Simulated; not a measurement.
Wanted: the native input for a run.

| Quantity | Value |
| --- | --- |
| Task | relaxation of cell and atoms |
| Functional | PBEsol |
| Potentials or basis | built-in PAW |
| Cutoff | 420 eV (not typed: the program's choice for these potentials) |
| k mesh | 9 × 9 × 8 |
| Occupations | fermi-dirac, width 0.05 eV |
| Spin | no spin polarisation |
| Target pressure | 5 GPa |
| Target pressure (GPa) | 5 |

Crystal: TiRh.

```xyz
2
Lattice="2.9880 0.0000 0.0000 0.0000 2.9880 0.0000 0.0000 0.0000 3.3500" Properties=species:S:1:pos:R:3 pbc="T T T"
Rh    0.0000    0.0000    0.0000
Ti    1.4940    1.4940    1.6750
```

One way to write it, as run:

input.yaml

```yaml
crystal:
  lattice:
    - [2.988, 0.0, 0.0]
    - [0.0, 2.988, 0.0]
    - [0.0, 0.0, 3.35]
  atoms:
    - { symbol: Rh, position: [0.0, 0.0, 0.0] }
    - { symbol: Ti, position: [0.5, 0.5, 0.5] }
hamiltonian:
  xc: pbesol
  pseudopotentials: { kind: paw }
kpoints:
  mp_grid: { grid: [9, 9, 8] }
scf:
  occupations: { method: fermi_dirac, width: 0.05 }
output:
  forces: true
  stress: true
  eigenvalues: true
relax:
  f_tol: 0.01
  max_steps: 40
  cell: { stress_tol: 0.05, p_target: 5.0 }
```

Potentials or basis: built-in PAW.

The run is started by

```bash
$ dft run input.yaml --threads 2 --pin off --max-ram 5632MiB --backend cpu --events-out ev --progress --plain --runs-dir out
```

Results of the run:

```json
{
  "Relaxed volume": "14.12 Å³/atom",
  "Relaxed cell": "a = 2.900 Å, b = 2.900 Å, c = 3.358 Å, α = 90.00°, β = 90.00°, γ = 90.00°",
  "Space group after relaxing (to 0.05 Å)": "P4/mmm (No. 123)",
  "Energy change on relaxing (the enthalpy is what falls)": "-9.3 meV/atom",
  "Ionic steps": "6",
  "Pressure after relaxing": "5.0 GPa",
  "Band gap on the k mesh": "none (metal or under the smearing width)"
}
```

Caveat: the plane-wave basis is chosen anew once the cell has moved, so the energies of steps on either side of that aren't comparable; the PAW data sets come from PBE, with cores solved anew for the run's functional, which leaves a small shift of forces and pressure.

Run time: 8.1 s on 2 threads of Arm Neoverse V1, on a shared host, peak memory 0.35 GiB.
